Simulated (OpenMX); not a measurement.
# C (R-3m) in OpenMX: notebook

One crystal, C, is run at these levels: LDA; tasks: single point.

All numbers are computed with OpenMX 3.8.5; they aren't measurements. Logs are shortened: lines on timing, memory, paths and dates and some standing lists are left out, and cuts for length are marked.

## 1. The structure

The structure is trigonal, space group R-3m (No. 166). Conventional cell: a = 2.466 Å, b = 2.466 Å, c = 24.848 Å, α = 90.00°, β = 90.00°, γ = 120.00°. C (site symmetry 3m) is surrounded by 3 C at 1.42 Å. C (site symmetry 3m) has 3 C at 1.42 Å as nearest neighbours.

This isn't the form of C at room conditions, which is graphite.

## 2. Single point, LDA

C.dat reads:

```
System.CurrrentDirectory             ./
System.Name                          C
DATA.PATH                            ./DFT_DATA13
level.of.stdout                      1
level.of.fileout                     0
Species.Number                       1
<Definition.of.Atomic.Species
  C   C5.0-s2p2d1            C_CA13
Definition.of.Atomic.Species>

Atoms.Number                         4
Atoms.SpeciesAndCoordinates.Unit     Ang
<Atoms.SpeciesAndCoordinates
    1  C     0.0000000000    0.0000000000    2.1660632067   2.000  2.000
    2  C     0.0000000000    0.0000000001   18.7315496746   2.000  2.000
    3  C     0.0000000000    0.0000000000    6.1162956311   2.000  2.000
    4  C     0.0000000000    0.0000000001   22.6817820990   2.000  2.000
Atoms.SpeciesAndCoordinates>

Atoms.UnitVectors.Unit               Ang
<Atoms.UnitVectors
     1.2331880975    0.7119814801    8.2826151019
    -1.2331880975    0.7119814801    8.2826151019
     0.0000000000   -1.4239629601    8.2826151019
Atoms.UnitVectors>

scf.XcType                           LDA
scf.SpinPolarization                 off
scf.ElectronicTemperature            580.226
scf.energycutoff                     300.0
scf.maxIter                          100
scf.EigenvalueSolver                 band
scf.Kgrid                            12 12 12
scf.Mixing.Type                      rmm-diisk
scf.Init.Mixing.Weight               0.1
scf.Min.Mixing.Weight                0.001
scf.Max.Mixing.Weight                0.1
scf.Mixing.History                   25
scf.Mixing.StartPulay                8
scf.criterion                        1.0e-8
scf.stress.tensor                    on
MD.Type                              nomd
scf.eigen.lib                        elpa1
scf.lapack.dste                      dstevx
```

Potentials or basis: OpenMX 2013 LDA set, C5.0-s2p2d1, grid cutoff 300 Ry.

Run with:

```
$ openmx C.dat -nt 1 > C.std
```

C.out:

```text
Required cutoff energy (Ryd) for 3D-grids = 300.0000
      Used cutoff energy (Ryd) for 3D-grids = 269.1275, 269.1275, 269.1275
  Num. of grids of a-, b-, and c-axes = 21, 21, 21

  Num.Grid1.    21
  Num.Grid2.    21
  Num.Grid3.    21

  Cell_Volume =    294.451152793232 (Bohr^3)
  GridVol     =      0.031794747089 (Bohr^3)
  Cell vectors (bohr) of the grid cell (gtv)
    gtv_a =  0.110970837936,  0.064069043159,  0.745327286260
    gtv_b = -0.110970837936,  0.064069043159,  0.745327286260
    gtv_c =  0.000000000000, -0.128138086308,  0.745327286260
    |gtv_a| =  0.756261947216
    |gtv_b| =  0.756261947216
    |gtv_c| =  0.756261947216

***********************************************************

***********************************************************
                  SCF history at MD= 1
***********************************************************

   SCF=   1  NormRD=  1.000000000000  Uele= -6.111505955598
   SCF=   2  NormRD=  0.774220077275  Uele= -6.260812934585
   SCF=   3  NormRD=  0.689373357975  Uele= -6.373373712767
   SCF=   4  NormRD=  0.614112279523  Uele= -6.471489542375
   SCF=   5  NormRD=  0.547320902465  Uele= -6.557046673350
   SCF=   6  NormRD=  0.488014456674  Uele= -6.631674070782
   SCF=   7  NormRD=  0.435324192116  Uele= -6.696788685856
   SCF=   8  NormRD=  0.388482718450  Uele= -6.753631781244
   SCF=   9  NormRD=  0.020303407621  Uele= -7.163890388662
   SCF=  10  NormRD=  0.002453471982  Uele= -7.148853561467
   SCF=  11  NormRD=  0.001804801130  Uele= -7.151915393432
   SCF=  12  NormRD=  0.000202216863  Uele= -7.151926994287
   SCF=  13  NormRD=  0.000047859307  Uele= -7.152027349060
   SCF=  14  NormRD=  0.000019984242  Uele= -7.152009052221
   SCF=  15  NormRD=  0.000004996820  Uele= -7.151995648011
   SCF=  16  NormRD=  0.000000806007  Uele= -7.151986565339
   SCF=  17  NormRD=  0.000000179364  Uele= -7.151985255007
   SCF=  18  NormRD=  0.000000035009  Uele= -7.151984947869
   SCF=  19  NormRD=  0.000000006372  Uele= -7.151984887036
   SCF=  20  NormRD=  0.000000004340  Uele= -7.151984882762

***********************************************************
        Total energy (Hartree) at MD = 1
***********************************************************

  Uele.         -7.151984882762

  Ukin.         16.310484719894
  UH0.        -296.839776369452
  UH1.           0.079141972317
  Una.         -11.228662942969
  Unl.          -2.021652156012
  Uxc0.         -3.837392629791
  Uxc1.         -3.837392629791
  Ucore.       278.033338208505
  Uhub.          0.000000000000
  Ucs.           0.000000000000
  Uzs.           0.000000000000
  Uzo.           0.000000000000
  Uef.           0.000000000000
  UvdW           0.000000000000
  Utot.        -23.341911827298

  Note:
[... 19 lines left out ...]
  (see also PRB 72, 045121(2005) for the energy contributions)

  Chemical potential (Hartree)      -0.083838535594

***********************************************************
           Eigenvalues (Hartree) of SCF KS-eq.
***********************************************************

   Chemical Potential (Hatree) =  -0.08383853559373
   Number of States            =  16.00000000000006
   Eigenvalues
              Up-spin           Down-spin

   kloop=0
   k1=  -0.45833 k2=  -0.45833 k3=  -0.45833

    1   -0.83230196195771  -0.83230196195771
    2   -0.83157914586189  -0.83157914586189
    3   -0.37876888669461  -0.37876888669461
    4   -0.36860712304979  -0.36860712304979
    5   -0.23509349821874  -0.23509349821874
    6   -0.23509348997122  -0.23509348997122
    7   -0.23494738882475  -0.23494738882475
    8   -0.23494738082211  -0.23494738082211
    9    0.18451814273586   0.18451814273586
   10    0.18451815159059   0.18451815159059
   11    0.18487113973708   0.18487113973708
   12    0.18487114836666   0.18487114836666
   13    0.30809397419694   0.30809397419694
   14    0.36158116574184   0.36158116574184
   [... 38 higher levels ...]

   kloop=1
   k1=  -0.45833 k2=  -0.45833 k3=  -0.37500

    1   -0.82628425715123  -0.82628425715123
    2   -0.82553995570772  -0.82553995570772
    3   -0.37174702286280  -0.37174702286280
    4   -0.36116406021136  -0.36116406021136
    5   -0.25821960011291  -0.25821960011291
    6   -0.25802657815637  -0.25802657815637
    7   -0.24735894840913  -0.24735894840913
    8   -0.24718823815957  -0.24718823815957
    9    0.18739091095790   0.18739091095790
   10    0.18817646916674   0.18817646916674
   11    0.21057088343715   0.21057088343715
   12    0.21092167414611   0.21092167414611
   13    0.31518872307094   0.31518872307094
   14    0.37123200056294   0.37123200056294
   [... 38 higher levels ...]

   [... 861 further k-points ...]

   kloop=863
   k1=  -0.04167 k2=   0.45833 k3=   0.45834

    1   -0.63870440890334  -0.63870440890334
    2   -0.63796364431505  -0.63796364431505
    3   -0.60404857373030  -0.60404857373030
    4   -0.60350850774436  -0.60350850774436
    5   -0.35730481956739  -0.35730481956739
    6   -0.35700417386025  -0.35700417386025
    7   -0.17967986103606  -0.17967986103606
    8   -0.16997759451386  -0.16997759451386
    9   -0.02770942071294  -0.02770942071294
   10   -0.01822591569591  -0.01822591569591
   11    0.16117193668279   0.16117193668279
   12    0.16325960619305   0.16325960619305
   13    0.47207854267973   0.47207854267973
   14    0.52088641226475   0.52088641226475
   [... 38 higher levels ...]

***********************************************************
                   Mulliken populations
***********************************************************

  Total spin moment (muB)   0.000000000

                    Up spin      Down spin     Sum           Diff
      1    C      2.000163768  2.000163768   4.000327536   0.000000000
      2    C      1.999836232  1.999836232   3.999672464   0.000000000
      3    C      1.999836232  1.999836232   3.999672464   0.000000000
      4    C      2.000163768  2.000163768   4.000327536   0.000000000

 Sum of MulP: up   =     8.00000 down          =     8.00000
              total=    16.00000 ideal(neutral)=    16.00000

  Decomposed Mulliken populations

    1    C          Up spin      Down spin     Sum           Diff
            multiple
  s           0    0.540434219  0.540434219   1.080868438   0.000000000
   sum over m      0.540434219  0.540434219   1.080868438   0.000000000
  s           1    0.008701565  0.008701565   0.017403129   0.000000000
   sum over m      0.008701565  0.008701565   0.017403129   0.000000000
   sum over m+mul  0.549135784  0.549135784   1.098271567   0.000000000
  px          0    0.439536403  0.439536403   0.879072806   0.000000000
  py          0    0.439536536  0.439536536   0.879073073   0.000000000
  pz          0    0.478394343  0.478394343   0.956788687   0.000000000
   sum over m      1.357467283  1.357467283   2.714934566   0.000000000
  px          1    0.012598699  0.012598699   0.025197398   0.000000000
  py          1    0.012598745  0.012598745   0.025197489   0.000000000
  pz          1   -0.005021067 -0.005021067  -0.010042135   0.000000000
   sum over m      0.020176376  0.020176376   0.040352753   0.000000000
   sum over m+mul  1.377643659  1.377643659   2.755287318   0.000000000
  d3z^2-r^2   0    0.003111911  0.003111911   0.006223822   0.000000000
  dx^2-y^2    0    0.021962288  0.021962288   0.043924576   0.000000000
  dxy         0    0.021962270  0.021962270   0.043924540   0.000000000
  dxz         0    0.013173928  0.013173928   0.026347857   0.000000000
  dyz         0    0.013173928  0.013173928   0.026347856   0.000000000
   sum over m      0.073384325  0.073384325   0.146768651   0.000000000
   sum over m+mul  0.073384325  0.073384325   0.146768651   0.000000000

    2    C          Up spin      Down spin     Sum           Diff
            multiple
  s           0    0.540542189  0.540542189   1.081084379   0.000000000
   sum over m      0.540542189  0.540542189   1.081084379   0.000000000
  s           1    0.008698844  0.008698844   0.017397689   0.000000000
   sum over m      0.008698844  0.008698844   0.017397689   0.000000000
   sum over m+mul  0.549241034  0.549241034   1.098482068   0.000000000
  px          0    0.439420591  0.439420591   0.878841182   0.000000000
  py          0    0.439420662  0.439420662   0.878841323   0.000000000
  pz          0    0.478273321  0.478273321   0.956546641   0.000000000
   sum over m      1.357114573  1.357114573   2.714229147   0.000000000
  px          1    0.012624879  0.012624879   0.025249758   0.000000000
  py          1    0.012624936  0.012624936   0.025249872   0.000000000
  pz          1   -0.005118773 -0.005118773  -0.010237547   0.000000000
   sum over m      0.020131042  0.020131042   0.040262083   0.000000000
   sum over m+mul  1.377245615  1.377245615   2.754491230   0.000000000
  d3z^2-r^2   0    0.003108586  0.003108586   0.006217173   0.000000000
  dx^2-y^2    0    0.021965299  0.021965299   0.043930599   0.000000000
  dxy         0    0.021965284  0.021965284   0.043930568   0.000000000
  dxz         0    0.013155207  0.013155207   0.026310414   0.000000000
  dyz         0    0.013155206  0.013155206   0.026310413   0.000000000
   sum over m      0.073349583  0.073349583   0.146699166   0.000000000
   sum over m+mul  0.073349583  0.073349583   0.146699166   0.000000000

    3    C          Up spin      Down spin     Sum           Diff
            multiple
  s           0    0.540542189  0.540542189   1.081084379   0.000000000
   sum over m      0.540542189  0.540542189   1.081084379   0.000000000
  s           1    0.008698844  0.008698844   0.017397689   0.000000000
   sum over m      0.008698844  0.008698844   0.017397689   0.000000000
   sum over m+mul  0.549241034  0.549241034   1.098482068   0.000000000
  px          0    0.439420591  0.439420591   0.878841182   0.000000000
  py          0    0.439420662  0.439420662   0.878841323   0.000000000
  pz          0    0.478273320  0.478273320   0.956546641   0.000000000
   sum over m      1.357114573  1.357114573   2.714229147   0.000000000
  px          1    0.012624879  0.012624879   0.025249758   0.000000000
  py          1    0.012624936  0.012624936   0.025249872   0.000000000
  pz          1   -0.005118773 -0.005118773  -0.010237547   0.000000000
   sum over m      0.020131042  0.020131042   0.040262083   0.000000000
   sum over m+mul  1.377245615  1.377245615   2.754491230   0.000000000
  d3z^2-r^2   0    0.003108586  0.003108586   0.006217173   0.000000000
  dx^2-y^2    0    0.021965299  0.021965299   0.043930599   0.000000000
  dxy         0    0.021965284  0.021965284   0.043930568   0.000000000
  dxz         0    0.013155207  0.013155207   0.026310414   0.000000000
  dyz         0    0.013155206  0.013155206   0.026310413   0.000000000
   sum over m      0.073349583  0.073349583   0.146699166   0.000000000
   sum over m+mul  0.073349583  0.073349583   0.146699166   0.000000000

    4    C          Up spin      Down spin     Sum           Diff
            multiple
  s           0    0.540434219  0.540434219   1.080868438   0.000000000
   sum over m      0.540434219  0.540434219   1.080868438   0.000000000
  s           1    0.008701565  0.008701565   0.017403129   0.000000000
   sum over m      0.008701565  0.008701565   0.017403129   0.000000000
   sum over m+mul  0.549135784  0.549135784   1.098271567   0.000000000
  px          0    0.439536403  0.439536403   0.879072806   0.000000000
  py          0    0.439536536  0.439536536   0.879073073   0.000000000
  pz          0    0.478394343  0.478394343   0.956788687   0.000000000
   sum over m      1.357467283  1.357467283   2.714934566   0.000000000
  px          1    0.012598699  0.012598699   0.025197398   0.000000000
  py          1    0.012598745  0.012598745   0.025197489   0.000000000
  pz          1   -0.005021067 -0.005021067  -0.010042135   0.000000000
   sum over m      0.020176376  0.020176376   0.040352753   0.000000000
   sum over m+mul  1.377643659  1.377643659   2.755287318   0.000000000
  d3z^2-r^2   0    0.003111911  0.003111911   0.006223822   0.000000000
  dx^2-y^2    0    0.021962288  0.021962288   0.043924576   0.000000000
  dxy         0    0.021962270  0.021962270   0.043924540   0.000000000
  dxz         0    0.013173928  0.013173928   0.026347857   0.000000000
  dyz         0    0.013173928  0.013173928   0.026347856   0.000000000
   sum over m      0.073384325  0.073384325   0.146768651   0.000000000
   sum over m+mul  0.073384325  0.073384325   0.146768651   0.000000000

***********************************************************
       xyz-coordinates (Ang) and forces (Hartree/Bohr)
***********************************************************

<coordinates.forces
  4
    1     C     0.00000   0.00000   2.16606  -0.000000000043  0.000152482832  0.003889375457
    2     C     0.00000   0.00000  18.73155  -0.000000000026 -0.000152478682  0.003362649671
    3     C     0.00000   0.00000   6.11630   0.000000000025  0.000152478682 -0.003362649670
    4     C     0.00000   0.00000  22.68178   0.000000000043 -0.000152482832 -0.003889375456
coordinates.forces>

***********************************************************
       Fractional coordinates of the final structure
***********************************************************

     1      C     0.08717307999951   0.08717307999951   0.08717308000563
     2      C     0.75385006000686   0.75385006000686   0.75385005998958
     3      C     0.24614993999314   0.24614993999314   0.24614994001042
     4      C     0.91282692000049   0.91282692000049   0.91282691999437
```

Wall time 2.2 min (1 thread of Arm Neoverse V1, shared host); peak memory 0.23 GiB.

What came out:

```
Free energy   : -635.1668 eV
Pressure      : -0.1 GPa
Largest force : 0.200 eV/Å
```

Forces in eV/Å, atoms in the order of the input:
```
C    0.000  0.008  0.200
C    0.000 -0.008  0.173
C    0.000  0.008 -0.173
C    0.000 -0.008 -0.200
```

Levels at points of the mesh, in eV from the valence-band top:
```
              k point  band 6  band 7  band 8  band 9  band 10  band 11
(-0.46, -0.46, -0.46)   -3.99   -3.99   -3.99    7.42     7.42     7.43
```

Caveat: the shifted mesh misses Γ and other band edges, so no gap is listed; the basis of atomic orbitals isn't converged, which shifts pressures, moduli and gaps.

## 3. Single point, LDA (strain xx of 0.01 (engineering), atoms clamped)

C.dat: that of step 2 with these lines changed.

```diff
@@ -21,4 +21,4 @@
 <Atoms.UnitVectors
-     1.2331880975    0.7119814801    8.2826151019
-    -1.2331880975    0.7119814801    8.2826151019
+     1.2455199785    0.7119814801    8.2826151019
+    -1.2455199785    0.7119814801    8.2826151019
      0.0000000000   -1.4239629601    8.2826151019
@@ -44 +44,2 @@
 scf.lapack.dste                      dstevx
+scf.Ngrid                            21 21 21
```

Potentials or basis: OpenMX 2013 LDA set, C5.0-s2p2d1, fixed grid of 21 × 21 × 21 points.

Run with:

```
$ openmx C.dat -nt 1 > C.std
```

Run time: 2.2 min. Hardware: 1 thread of Arm Neoverse V1, shared host; peak memory 0.23 GiB.

It converged, with:

```
Free energy   : -635.1367 eV
Pressure      : -3.3 GPa
Largest force : 0.232 eV/Å
```

Forces in eV/Å, atoms in the order of the input:
```
C    0.000  0.116  0.201
C    0.000 -0.118  0.175
C    0.000  0.118 -0.175
C    0.000 -0.116 -0.201
```

Caveat: the shifted mesh misses Γ and other band edges, so no gap is listed; the basis of atomic orbitals isn't converged, which shifts pressures, moduli and gaps.

## 4. Single point, LDA (strain xx of -0.01 (engineering), atoms clamped)

C.dat: that of step 3 with these lines changed.

```diff
@@ -21,4 +21,4 @@
 <Atoms.UnitVectors
-     1.2455199785    0.7119814801    8.2826151019
-    -1.2455199785    0.7119814801    8.2826151019
+     1.2208562165    0.7119814801    8.2826151019
+    -1.2208562165    0.7119814801    8.2826151019
      0.0000000000   -1.4239629601    8.2826151019
```

Run with:

```
$ openmx C.dat -nt 1 > C.std
```

It took 2.2 min on 1 thread of Arm Neoverse V1, shared host; peak memory 0.23 GiB.

The run converged. Its results:

```
Free energy   : -635.1736 eV
Pressure      : 3.3 GPa
Largest force : 0.232 eV/Å
```

Forces on the atoms (eV/Å):
```
C    0.000 -0.122  0.197
C    0.000  0.119  0.169
C    0.000 -0.119 -0.169
C    0.000  0.122 -0.197
```

Caveat: the shifted mesh misses Γ and other band edges, so no gap is listed; the basis of atomic orbitals isn't converged, which shifts pressures, moduli and gaps.

## 5. Single point, LDA (strain yy of 0.01 (engineering), atoms clamped)

C.dat: that of step 4 with these lines changed.

```diff
@@ -21,5 +21,5 @@
 <Atoms.UnitVectors
-     1.2208562165    0.7119814801    8.2826151019
-    -1.2208562165    0.7119814801    8.2826151019
-     0.0000000000   -1.4239629601    8.2826151019
+     1.2331880975    0.7191012949    8.2826151019
+    -1.2331880975    0.7191012949    8.2826151019
+     0.0000000000   -1.4382025897    8.2826151019
 Atoms.UnitVectors>
```

Run with:

```
$ openmx C.dat -nt 1 > C.std
```

It took 2.2 min on 1 thread of Arm Neoverse V1, shared host; peak memory 0.23 GiB.

The run converged. Its results:

```
Free energy   : -635.1366 eV
Pressure      : -3.3 GPa
Largest force : 0.222 eV/Å
```

Forces on the atoms (eV/Å):
```
C    0.000 -0.095  0.201
C    0.000  0.096  0.175
C    0.000 -0.096 -0.175
C    0.000  0.095 -0.201
```

Caveat: the shifted mesh misses Γ and other band edges, so no gap is listed; the basis of atomic orbitals isn't converged, which shifts pressures, moduli and gaps.

## 6. Single point, LDA (strain yy of -0.01 (engineering), atoms clamped)

C.dat: that of step 5 with these lines changed.

```diff
@@ -21,5 +21,5 @@
 <Atoms.UnitVectors
-     1.2331880975    0.7191012949    8.2826151019
-    -1.2331880975    0.7191012949    8.2826151019
-     0.0000000000   -1.4382025897    8.2826151019
+     1.2331880975    0.7048616653    8.2826151019
+    -1.2331880975    0.7048616653    8.2826151019
+     0.0000000000   -1.4097233305    8.2826151019
 Atoms.UnitVectors>
```

Potentials or basis: OpenMX 2013 LDA set, C5.0-s2p2d1, fixed grid of 21 × 21 × 21 points.

Run with:

```
$ openmx C.dat -nt 1 > C.std
```

It took 2.2 min on 1 thread of Arm Neoverse V1, shared host; peak memory 0.23 GiB.

It converged, with:

| Item | Value |
| --- | --- |
| Free energy | -635.1737 eV |
| Pressure | 3.3 GPa |
| Largest force | 0.244 eV/Å |

Forces on the atoms (eV/Å):
```
C    0.000  0.143  0.197
C    0.000 -0.143  0.169
C    0.000  0.143 -0.169
C    0.000 -0.143 -0.197
```

Caveat: the shifted mesh misses Γ and other band edges, so no gap is listed; the basis of atomic orbitals isn't converged, which shifts pressures, moduli and gaps.

(Continued in part 2 of 2.)
